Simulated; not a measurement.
## CsSnBr3 — ¹¹⁹Sn Mössbauer parameters

Cell: a computed structure from the Materials Project (it need not be an observed phase).

```cif
data_CsSnBr3
_symmetry_space_group_name_H-M 'Pnma'
_symmetry_Int_Tables_number 62
_cell_length_a 8.2297
_cell_length_b 11.7138
_cell_length_c 8.1225
_cell_angle_alpha 90.000
_cell_angle_beta 90.000
_cell_angle_gamma 90.000
loop_
_atom_site_label
_atom_site_type_symbol
_atom_site_symmetry_multiplicity
_atom_site_Wyckoff_symbol
_atom_site_fract_x
_atom_site_fract_y
_atom_site_fract_z
Cs Cs 4 c 0.4616 0.2500 0.5076
Sn Sn 4 b 0.0000 0.5000 0.5000
Br9 Br 4 c 0.9939 0.7500 0.5471
Br11 Br 8 d 0.2087 0.0241 0.7921
```

One atom of each set is listed.

Computed with an electronic-structure code: DFT, PBE, plane waves and PAW, scalar-relativistic, 420 eV cutoff, Γ-centred 4×3×4 k-points, Fermi–Dirac smearing 0.02 eV.

Isomer shifts (against SnO₂) follow from the electron density at the nucleus, δ = α(ρ − ρ₀), with α = 0.099 mm s⁻¹ a₀³ and ρ₀ = 183191.44 a₀⁻³ from a line fitted to 8 measured compounds at this level of theory (rms miss 0.12 mm/s). ΔE_Q = ½eQV_zz(1 + η²/3)^½ with Q = -0.132 b for the 23.9 keV state.

Question: Where do the absorption lines lie?

Answer: Sn (4 atoms a cell): δ = 3.99, |ΔE_Q| = 0.04 mm/s, a doublet too narrow to resolve, seen as one line at 3.99 mm/s.

Without spin–orbit coupling (the program notes it for Sn) the gradients can shift by some per cent, and by up to a factor of two, as the program warns. With a gap of 0.8 eV on this mesh, small gradients can still move by 0.1 × 10²¹ V/m² or more as the k-mesh gets denser. Shifts outside the range of the fitted compounds (-0.5 to 3.2 mm/s for Sn) are extrapolations.

Run time: the run behind this (20 atoms in its input) needed 2.7 min on one thread of Arm Neoverse V1. Launch command: `dft run input.yaml --threads 1 --pin off --max-ram 2560MiB --backend cpu --events-out ev --progress --plain --runs-dir out`. The host was shared with other jobs. The program was a development build.
